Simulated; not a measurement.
# CsPbBr3: the effect of functional

Crystal: CsPbBr3.

```
CELL_PARAMETERS angstrom
5.87000 0.00000 0.00000
0.00000 5.87000 0.00000
0.00000 0.00000 5.87000
ATOMIC_POSITIONS crystal
Pb 0.50000 0.50000 0.50000
Cs 0.00000 0.00000 0.00000
Br 0.50000 0.50000 0.00000
Br 0.50000 0.00000 0.50000
Br 0.00000 0.50000 0.50000
```

Measurements of this composition are mostly on another form, of space group No. 62.

Alike in all runs:

```yaml
Program: an electronic-structure code
Task: band structure
Potentials_or_basis: all-electron LAPW, scalar-relativistic
Cutoff: 188 eV (chosen from the basis error)
Basis_error_allowed: 0.002 eV/atom
k_mesh: 5 × 5 × 5
Occupations: fermi-dirac, width 0.05 eV
Spin: no spin polarisation
```

One run gave: pressure 0.0 GPa. Which functional did it use?
A. r2SCAN
B. PBE
C. LDA
D. PBEsol

D.

```tsv
functional	pressure (GPa)
PBEsol	0.0
LDA	-1.2
r2SCAN	0.7
PBE	1.4
```

Cost: 4 timed runs behind this (inputs of 5 atoms) took 15 to 17 s of wall time each, on 4 threads of Arm Neoverse V2. Of these: LDA band structure, 15 s; r2SCAN band structure, 17 s. Each time covers all that its run computed. The hosts were shared, and the program was a development build.
